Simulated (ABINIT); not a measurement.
TiOs:

```
Os Ti
1.0
     3.08000    0.00000    0.00000
     0.00000    3.08000    0.00000
     0.00000    0.00000    3.08000
Os Ti
1 1
Direct
  0.00000 0.00000 0.00000
  0.50000 0.50000 0.50000
```

```yaml
Program: ABINIT 10.8.3 (patched build)
Task: single point
Functional: PBE
Potentials_or_basis: JTH PAW PBE v2.0
Cutoff: 408 eV
k_mesh: 9 × 9 × 9
Occupations: fermi-dirac, width 0.05 eV
Spin: no spin polarisation
```

On this cell: pressure 3.6 GPa; largest force zero by symmetry; band gap on the k mesh none (metal or under the smearing width).

The same run follows on a disturbed copy (atoms moved at random, drawn with an rms of 0.05 Å):

```
Os Ti
1.0
     3.08000    0.00000    0.00000
     0.00000    3.08000    0.00000
     0.00000    0.00000    3.08000
Os Ti
1 1
Direct
  0.01376 0.01004 0.00336
  0.47729 0.51342 0.48731
```

Problem. What does the disturbed cell give?

Solution. The energy (extrapolated to zero smearing) moves by +27.4 meV/atom; pressure 5.0 GPa; largest force 0.899 eV/Å; band gap on the k mesh none (metal or under the smearing width).

Forces in eV/Å, atoms in the order of the input:
```
Os  -0.818  0.077 -0.365
Ti   0.818 -0.077  0.365
```

Stress tensor (GPa, compression positive):
```
 4.58 -0.10  0.50
-0.10  5.29 -0.05
 0.50 -0.05  5.15
```

Timing: of two timed runs behind this (PBE single point; inputs of 2 atoms), the shorter took 22 s of wall time and the longer 2.8 min, on one thread of Arm Neoverse N1. Launch command: `abinit run.abi > log 2>&1`. The hosts were shared with other jobs.
